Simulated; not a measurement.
NaFeAs

Method: PBE, scalar-relativistic; collinear spin; PAW, 420 eV, Γ-centred 8×8×4 mesh, 0.05 eV Gaussian smearing. The datasets are the program's generated set soft_2.

```
CELL_PARAMETERS angstrom
3.95030 0.00000 0.00000
0.00000 3.95030 0.00000
0.00000 0.00000 6.99345
ATOMIC_POSITIONS crystal
As 0.50000 0.00000 0.19264
As 0.00000 0.50000 0.80736
Fe 0.00000 0.00000 0.00000
Fe 0.50000 0.50000 0.00000
Na 0.00000 0.50000 0.34896
Na 0.50000 0.00000 0.65104
```

The chain of runs began from a structure of the Materials Project database, expanded in volume; all values here are this work's own. Such entries can be computed or ordered models and not known phases.

Magnetic state: antiferromagnetic, site spin moments Fe 1.77, -1.77 μB.

The run above is the reference. The same cell was run again with other input settings; several of them aren't fit for production, so the rows show the settings' effect and aren't properties of the material.

```tsv
keys changed	outcome	ΔE (meV/atom)	P (GPa)	gap on the mesh (eV)	cell moment (μB)	largest force component (eV/Å)	SCF iterations	rough core-seconds	new warnings
none (reference)	converged	0.0	0.0	metal	0.00	0.001	–	–	–
basis.xc_grid: 2; scf.initial_density.chi_scale: 0.3; hamiltonian.pseudopotentials: {"kind": "nc", "accuracy": "standard"}	converged	–	-24.1	metal	0.00	1.758	25	90	cutoff below recommended
hamiltonian.pseudopotentials: {"kind": "nc", "accuracy": "standard"}; kpoints.mp_grid.grid: [8, 8, 4] → [10, 10, 5]	converged	–	-24.2	metal	0.00	1.835	21	120	cutoff below recommended
basis.ecutwfc: 420 → "500 eV"; scf.occupations.method: "gaussian" → "cold"; scf.occupations.width: 0.05 → 0.2	converged	1.5	0.1	metal	0.00	0.020	23	130	–
hamiltonian.dispersion: "d3bj"; scf.occupations.width: 0.05 → 0.15	converged	–	-2.8	metal	0.00	0.003	15	80	–
scf.n_extra_bands: 16	converged	0.0	0.0	metal	0.00	0.001	18	120	–
scf.occupations.method: "gaussian" → "fermi_dirac"; scf.occupations.width: 0.05 → 0.01	converged	0.1	0.0	metal	0.00	0.001	18	110	–
```

ΔE is the energy with the smearing extrapolated to zero. It is left out where the change alters the Hamiltonian or the spin treatment. The varied runs start from atomic densities (corrected by the program's trained start where that serves), with the default search for lower states unless a row changes it, while the reference went on from a saved state, so a magnet may end in another state whatever the setting.

Problem. What happens with these changes: scf.occupations.width: 0.05 → 0.01; scf.occupations.method: "gaussian" → "methfessel_paxton"; basis.xc_grid: 2?

Solution. outcome converged, ΔE (meV/atom) 0.1, P (GPa) 0.1, gap on the mesh (eV) metal, cell moment (μB) 0.00, largest force component (eV/Å) 0.004, SCF iterations 18, rough core-seconds 110.

Other pseudopotential files need their own cutoff; where it is too low, pressure and moments show the cutoff and not the files.

The pair part of a dispersion correction pulls inward (a three-body part mostly pushes out), and in metals and ionic crystals with large ions it often overbinds.

2 further runs (cut off, refused for memory, with changed atoms or starts, or in doubt) are left out.

Of the reference: The run wasn't fully tested for a lower electronic state. Site moments are of spin, integrated over atomic spheres.

Hardware used for the timed runs behind this: 4 threads of Arm Neoverse V2. The hosts were shared with other jobs. The program was a development build.
